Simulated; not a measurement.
# ZrO2 with arsenic replacing O: gradients before and after relaxing the atoms

Start: a supercell of ZrO2 (fluorite type, Fm-3m) built from a Materials Project structure (computed, not necessarily an observed phase), with all atoms left at the host's positions.

```cif
data_Zr8AsO15
_symmetry_space_group_name_H-M 'F-43m'
_symmetry_Int_Tables_number 216
_cell_length_a 10.1803
_cell_length_b 10.1803
_cell_length_c 10.1803
_cell_angle_alpha 90.000
_cell_angle_beta 90.000
_cell_angle_gamma 90.000
loop_
_atom_site_label
_atom_site_type_symbol
_atom_site_symmetry_multiplicity
_atom_site_Wyckoff_symbol
_atom_site_fract_x
_atom_site_fract_y
_atom_site_fract_z
Zr1 Zr 16 e 0.3750 0.1250 0.3750
Zr4 Zr 16 e 0.8750 0.8750 0.6250
As As 4 a 0.5000 0.0000 0.5000
O10 O 24 g 0.7500 0.0000 0.7500
O16 O 4 b 0.0000 0.5000 0.0000
O17 O 4 d 0.7500 0.7500 0.7500
O18 O 24 f 0.0000 0.7500 0.0000
O24 O 4 c 0.2500 0.2500 0.2500
```

One atom of each set is listed; the run and its k-mesh use a cell of 24 atoms with edges of 7.20, 7.20, 7.20 Å.

The numbers come from a DFT calculation (PBE, plane waves and PAW, scalar-relativistic, 420 eV cutoff, Γ-centred 3×3×3 k-points, Fermi–Dirac smearing 0.01 eV, cell charge -1).

The largest force at the start is 6.4 eV/Å. Relaxing the ions at fixed cell moves them by 0.147 Å at most (atom 5, Zr) and 0.096 Å rms.

```
site  moved (Å)             first shell before                   first shell after  V_zz before (10²¹ V/m²)  η before
 Zr1      0.147  7 O at 2.20 Å, 1 As at 2.20 Å  7 O at 2.06–2.33 Å, 1 As at 2.35 Å                    -4.91      0.00
 Zr4      0.046                  8 O at 2.20 Å                  8 O at 2.11–2.25 Å                     0.57      0.00
  As      0.000                 4 Zr at 2.20 Å                      4 Zr at 2.35 Å                     0.00         –
 O10      0.044                 4 Zr at 2.20 Å                 4 Zr at 2.13–2.24 Å                     0.22      0.06
 O18      0.140                 4 Zr at 2.20 Å                 4 Zr at 2.11–2.33 Å                     0.27      0.27
```

Task: How do the gradients change?

Result: 

```
site  V_zz after  η after  change of V_zz
 Zr1       -8.20     0.00           -3.29
 Zr4        0.12     0.00           -0.45
  As        0.00        –            0.00
 O10        0.55     0.29               –
 O18        1.11     0.78               –
```

The largest change of V_zz along a kept axis is on Zr1, from -4.91 to -8.20. Small gradients that grow severalfold: O18 (0.27 to 1.11). In per cent, |V_zz| changes by -79 to +67 on Zr (all sites that start above 0.5). On O18, O10 the largest principal value lies along another axis in the second run, so the two V_zz can't be compared directly. Other sites without a gradient aren't listed.

The defect repeats with the cell of 24 atoms, so it feels its images: sites between two images don't show the values beside a lone defect, and zeros or small values of η there can come from the images' arrangement. This high-symmetry form of ZrO2 is unstable when cold, to shifts of the oxygen columns, towards the tetragonal form. The symmetry of the cell holds that distortion back, wholly or in part, and it would change the field gradients, the more the larger the distortion. A uniform background compensates the cell's charge. Without spin–orbit coupling (the program notes it for Zr) the gradients can shift by some per cent, and by up to a factor of two, as the program warns. The cell keeps the host's lattice, where the PBE pressure is 21 GPa (in a charged cell this depends on the convention for the mean potential).
Before: The neighbours have not yet relaxed around the defect (largest force 6.4 eV/Å), so the values at and beside it are those of a strained start, not of the defect in a real crystal.
After: The relaxation keeps the site symmetry -43m of the start, so the impurity can't leave its site; a start off the site could end lower.

Time and hardware: of two timed runs behind this (inputs of 24 atoms), the shorter took 27 s of wall time and the longer 80 s, on one thread of Arm Neoverse V1. Launch command: `dft run input.yaml --threads 1 --pin off --max-ram 2560MiB --backend cpu --events-out ev --progress --plain --runs-dir out`. The machines were shared, so the times are rough. The program was a development build.
